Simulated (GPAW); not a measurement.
Crystal: HfC.

```
Hf C
1.0
     0.00000    2.32500    2.32500
     2.32500    0.00000    2.32500
     2.32500    2.32500    0.00000
Hf C
1 1
Cartesian
  2.3250 2.3250 2.3250
  0.0000 0.0000 0.0000
```

* Program: GPAW 26.7.0
* Task: relaxation of cell and atoms
* Functional: revPBE
* Potentials or basis: the program's PAW data sets (release 1.2.1) made for this functional
* Cutoff: 800 eV
* Basis: pw
* k mesh: 10 × 10 × 10
* Occupations: fermi-dirac, width 0.05 eV
* Spin: no spin polarisation

At the start: pressure 4.5 GPa; volume 12.57 Å³/atom.

Task: Where does the relaxation end?

Result: Over 17 steps the energy falls by 3.6 meV/atom and the volume is 12.80 Å³/atom (+1.9 %); space group Fm-3m (No. 225, to 0.05 Å).

Step by step:
```
step  energy change (eV)  largest force (eV/Å)  pressure (GPa)  volume (Å³)
   1              0.0000                0.0000            4.54        25.14
   2             -0.0034                0.0000            3.22        25.27
   3             -0.0067                0.0000            1.02        25.50
   4             -0.0066                0.0000           -1.38        25.77
   5             -0.0067                0.0000           -1.28        25.76
   6             -0.0068                0.0000           -1.10        25.74
   7             -0.0070                0.0000           -0.84        25.71
   8             -0.0071                0.0000           -0.53        25.67
   9             -0.0072                0.0000           -0.17        25.63
  10             -0.0071                0.0000            0.20        25.59
  11             -0.0071                0.0000            0.20        25.59
  12             -0.0071                0.0000            0.19        25.59
  13             -0.0071                0.0000            0.18        25.59
  14             -0.0071                0.0000            0.17        25.60
  15             -0.0071                0.0000            0.15        25.60
  16             -0.0071                0.0000            0.13        25.60
  17             -0.0071                0.0000            0.11        25.60
```

Final structure:
```xyz
2
Lattice="0.0000 2.3393 2.3393 2.3393 0.0000 2.3393 2.3393 2.3393 0.0000" Properties=species:S:1:pos:R:3 pbc="T T T"
Hf    2.3393    2.3393    2.3393
C     0.0000    0.0000    0.0000
```

Caveat: the real-space grid changes only in steps as the cell moves.

Timing: the revPBE cell relaxation behind this (2 atoms in its input) needed 2.9 min of wall time on one thread of Intel Xeon Platinum 8488C (Sapphire Rapids). The host was shared with other jobs.
